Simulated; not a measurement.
**Ti5Ge3: field gradients at two levels of theory**

Cell: an entry of the Crystallography Open Database (COD), ions relaxed with PBE at fixed cell.

```cif
data_Ti5Ge3
_symmetry_space_group_name_H-M 'P6_3/mcm'
_symmetry_Int_Tables_number 193
_cell_length_a 7.5370
_cell_length_b 7.5370
_cell_length_c 5.2230
_cell_angle_alpha 90.000
_cell_angle_beta 90.000
_cell_angle_gamma 120.000
loop_
_atom_site_label
_atom_site_type_symbol
_atom_site_symmetry_multiplicity
_atom_site_Wyckoff_symbol
_atom_site_fract_x
_atom_site_fract_y
_atom_site_fract_z
Ti1 Ti 4 d 0.3333 0.6667 0.0000
Ti5 Ti 6 g 0.2498 0.0000 0.2500
Ge Ge 6 g 0.6102 0.0000 0.2500
```

One atom of each set is listed.

First run. Computed with an electronic-structure code: DFT, PBE, plane waves and PAW, scalar-relativistic, 420 eV cutoff, Γ-centred 6×6×7 k-points, Fermi–Dirac smearing 0.05 eV.

```tsv
site	V_zz (10²¹ V/m²)	η
Ti1	-1.73	0.00
Ti5	-3.88	0.09
Ge	7.87	0.65
```

Second run. The same atoms and settings, except that the functional is PBEsol.

Q: Given the first result, estimate the second.

A: 

| site | V_zz | η | change of V_zz |
| --- | --- | --- | --- |
| Ti1 | -1.67 | 0.00 | +0.06 |
| Ti5 | -3.79 | 0.10 | +0.09 |
| Ge | 7.84 | 0.65 | -0.03 |

The largest change of V_zz is on Ti5, from -3.88 to -3.79. In per cent, |V_zz| changes by -2 on Ti, 0 on Ge (all sites that start above 2).

The run finds no gap above 0.1 eV (a metal, or nearly one), so the gradients can move by 10 % or more with the k-mesh.

Run times: of two timed runs behind this (inputs of 16 atoms), the shorter needed 18 s of wall time and the longer 46 s, on 4 threads of Intel Xeon Platinum 8375C (Ice Lake). Launch command: `dft run input.yaml --threads 4 --pin off --max-ram 8192MiB --backend cpu --events-out ev --progress --plain --runs-dir out`. The hosts were shared, so the times are rough. The program was a development build.
